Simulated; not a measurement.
Straining YS

These are results of DFT PBEsol, scalar-relativistic, plane waves, PAW, not measurements. Run with 420 eV cutoff, 14×14×10 k-mesh, Gaussian smearing of 0.10 eV, no spin polarisation.

Reference structure (relaxed):

```yaml
crystal:
  lattice:
    - [2.73018, 2.73018, 0.00000]
    - [-2.73018, 2.73018, 0.00000]
    - [0.00000, 0.00000, 5.46036]
  atoms:
    - { symbol: Y, position: [0.50000, 0.50000, 0.00000] }
    - { symbol: Y, position: [0.00000, 0.00000, 0.50000] }
    - { symbol: S, position: [0.00000, 0.00000, 0.00000] }
    - { symbol: S, position: [0.50000, 0.50000, 0.50000] }
```

Deformation: uniaxial strain along a, with the lengths of b and c and the atoms relaxed and the angles held, all within the symmetry that the strain leaves. Energies are extrapolated to zero smearing. On this cell's mesh the reference holds a stress of up to 0.21 GPa.

| strain (%) | ΔE (meV/atom) | a (Å) | b (Å) | c (Å) |
| --- | --- | --- | --- | --- |
| -4.5 | 11.0 | 3.687 | 3.985 | 5.462 |
| -3.0 | 4.5 | 3.745 | 3.945 | 5.462 |
| -1.5 | 1.0 | 3.803 | 3.904 | 5.459 |
| +0.0 | 0.0 | 3.861 | 3.861 | 5.460 |
| +1.5 | 1.0 | 3.919 | 3.821 | 5.454 |
| +3.0 | 4.2 | 3.977 | 3.782 | 5.452 |
| +4.5 | 9.9 | 4.035 | 3.748 | 5.447 |

Question: Does one stiffness describe the whole range?

Answer: No: the innermost pair of points gives (1/V) d²E/dε² = 69 GPa and a cubic fit over all points 82 GPa, so terms beyond the third order count over this range. The innermost energies differ by about a meV/atom, within the error of mesh and smearing, so the first value is uncertain.

Question: How does the free axis b answer a small strain?

Answer: Between the innermost points its strain is -0.72 times the applied one.

Wall-clock times with 4 atoms in the input, where recorded: PBEsol single point, 19 s on one thread of Arm Neoverse V1; PBEsol cell relaxation (6 runs), 86 s to 2.3 min each on one thread of Intel Xeon Platinum 8488C (Sapphire Rapids). Launch command: `dft run input.yaml --threads 1 --pin off --max-ram 2560MiB --backend cpu --events-out ev --progress --plain --runs-dir out`. The times give a sense of scale, and aren't a controlled comparison. The hosts were shared with other jobs. The program was a development build.
